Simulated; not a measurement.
Na$_{3}$Cd: what symmetry allows forces and stress to be

```xyz
4
Lattice="-2.5494 2.6161 4.4618 2.5494 -2.6161 4.4618 2.5494 2.6161 -4.4618" Properties=species:S:1:pos:R:3 pbc="T T T"
Na    0.0000    2.6161    2.1403
Na    2.5494    0.0000    2.2251
Na    0.0000    0.0000    4.3901
Cd    0.0000    0.0000    0.1682
```

Computed with an electronic-structure code, DFT PBE, scalar-relativistic, plane waves, PAW.

Settings: cutoff 420 eV, Γ-centred mesh 10×10×10 on the computed 4-atom cell, Gaussian smearing of 0.10 eV; no spin polarisation.

This distorted cell has space group Imm2, with 4 operations.

Task: Without a calculation: in which directions can each atom feel a force?

Result: A force must be left unchanged by every operation that keeps its atom in place, so it lies in the space that those operations leave fixed. Atoms that the group maps onto each other feel forces of one size.
```csv
atom,site symmetry,operations at the site,equivalent to atom,allowed force (Cartesian)
Na1,mm2,4,1,"along (0.00, 0.00, 1.00)"
Na2,mm2,4,2,"along (0.00, 0.00, 1.00)"
Na3,mm2,4,3,"along (0.00, 0.00, 1.00)"
Cd4,mm2,4,4,"along (0.00, 0.00, 1.00)"
```

That leaves 4 independent force components of 12, tied by 1 condition that the forces sum to zero, so 3 remain. A relaxation in this cell that keeps the symmetry moves the atoms in these directions alone.

Task: And the stress tensor?

Result: It must be invariant under the point group, which leaves 3 independent components: yz, xz, xy vanish.

Task: Do the computed values obey this?

Result: Yes. Forces (eV/Å):
```
Na1  0.000  0.000  0.152
Na2  0.000  0.000  0.044
Na3  0.000  0.000  0.016
Cd4  0.000  0.000 -0.211
```

Stress (GPa, compression positive, xx yy zz yz xz xy): 0.55 0.02 0.29 0.00 0.00 0.00. The program imposes the same operations on density, forces and stress, so this confirms the analysis and is no independent test of the calculation.

Run time: the PBE single point behind this (4 atoms in its input) took 1.7 min of wall time on one thread (processor not recorded). The program was a development build.
